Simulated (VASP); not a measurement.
A run of VASP 6.6.1:

File INCAR:

```
PREC     = Accurate       # precision mode
ENCUT    = 520            # plane-wave cutoff, eV
EDIFF    = 1E-8           # SCF threshold, eV
ISMEAR   = -1             # smearing method
SIGMA    = 0.03           # smearing width, eV
LREAL    = F              # projectors in reciprocal space
LASPH    = T              # aspherical terms in the spheres
NELM     = 100            # most SCF steps
ALGO     = Fast           # electronic algorithm
ISIF     = 2              # what is computed and relaxed
LWAVE    = F              # write WAVECAR
LCHARG   = F              # write CHGCAR
GGA      = PE             # functional
LEFG     = T            
NBANDS   = 16             # bands
```

KPOINTS

```
regular mesh
0
Gamma
  11 11 11
```

The input POSCAR:

```
ThP
1.0
    0.0000000000      2.9327952643      2.9327952643
    2.9327952643      0.0000000000      2.9327952643
    2.9327952643      2.9327952643      0.0000000000
Th P
1 1
Direct
    0.0000000000      0.0000000000      0.0000000000
    0.5000000000      0.5000000000      0.5000000000
```

Potentials or basis: VASP PAW PBE potentials, release 64 (Th, P).

Command:

```sh
$ cat potpaw_PBE.64/Th/POTCAR potpaw_PBE.64/P/POTCAR > POTCAR
$ mpirun -np 1 vasp_std > vasp.out
```

Hardware: 1 thread of Intel(R) Xeon(R) Platinum 8488C (Sapphire Rapids), on a shared host.

Problem. How long does it take, and how much memory?

Solution. It took 2.5 min on 1 thread of Intel(R) Xeon(R) Platinum 8488C (Sapphire Rapids), with other jobs on the host, peak memory 0.23 GiB. Counts: scf iterations 45, k points 56.
